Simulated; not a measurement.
The cell is an 8-atom cell of K2SnHgTe4 (I-42m) from a materials database; cell and atoms were relaxed with r2SCAN. Around K lie 8 Te at 3.67–3.76 Å and 2 K at 3.71 Å; around Sn lie 4 Te at 2.78 Å; around Hg lie 4 Te at 2.90 Å; around Te lie 1 Sn at 2.78 Å and 1 Hg at 2.90 Å and 4 K at 3.67–3.76 Å.

Space group I-42m (No. 121). a = 8.707 Å, b = 8.707 Å, c = 7.420 Å, α = 90.00°, β = 90.00°, γ = 90.00°
```
atom  site  symmetry       x       y       z
   K    4c      222.  0.0000  0.5000  0.0000
  Sn    2a      -42m  0.0000  0.0000  0.0000
  Hg    2b      -42m  0.0000  0.0000  0.5000
  Te    8i       ..m  0.1749  0.8251  0.7625
```

The questions ask for values computed with an electronic-structure code on this geometry. Non-magnetic throughout; all numbers are computed.

(1) Is there a gap with r2SCAN, and of what kind?

(2) Estimate the gap with PBE on 4×4×4.

(3) Estimate the gap with PBE+SOC on 4×4×4.

(4) How does the gap change from r2SCAN to HSE06 (4×4×4)?

(5) How does the gap change from r2SCAN to PBE0 (4×4×4)?

## Answers

(1) The r2SCAN gap is indirect, 0.77 eV (Γ–X (0.44 of the way from Γ) to M), below the direct gap of 1.03 eV at M.

(2) With PBE the valence top lies at Γ–X (0.40 of the way from Γ) and the conduction bottom at M, 0.52 eV higher; the smallest vertical gap, at M, is 0.77 eV. The gap differs by -0.25 eV from r2SCAN's.

(3) PBE+SOC gives an indirect gap of 0.41 eV, from Γ to M; the least direct gap is 0.72 eV at M. Spin-orbit coupling itself accounts for -0.110 eV. The gap differs by -0.36 eV from r2SCAN's.

(4) HSE06 gives an indirect gap of 1.18 eV, from Γ–X (0.44 of the way from Γ) to M; the least direct gap is 1.47 eV at M. The gap differs by +0.41 eV from r2SCAN's.

(5) With PBE0 the valence top lies at Γ–X (0.44 of the way from Γ) and the conduction bottom at M, 1.82 eV higher; the smallest vertical gap, at M, is 2.11 eV. The gap differs by +1.05 eV from r2SCAN's.

Only the levels marked +SOC include spin-orbit coupling.

Where an edge lies off the special points, it is a point of the mesh or the k point where a search put PBE's edge or least direct gap, reused for the other functionals, whose own edges may lie a little apart; PBE's own value is read along its path and can be a few hundredths of an eV high.

Timing: 7 timed runs behind this (inputs of 8 atoms) took 16 s to 5.7 min of wall time each (median 54 s), on 4 threads of Arm Neoverse V2. For example: r2SCAN single point, 16 s; PBE relaxation, 16 s; PBE band structure, 23 s; r2SCAN relaxation, 54 s; HSE06 single point, 5.4 min; PBE0 single point, 5.7 min. Launch command: `dft run input.yaml --threads 4 --pin off --max-ram 5529MiB --backend cpu --events-out ev --progress --plain --runs-dir out`. This isn't a like-for-like benchmark. The hosts were shared with other jobs. The program was a development build.
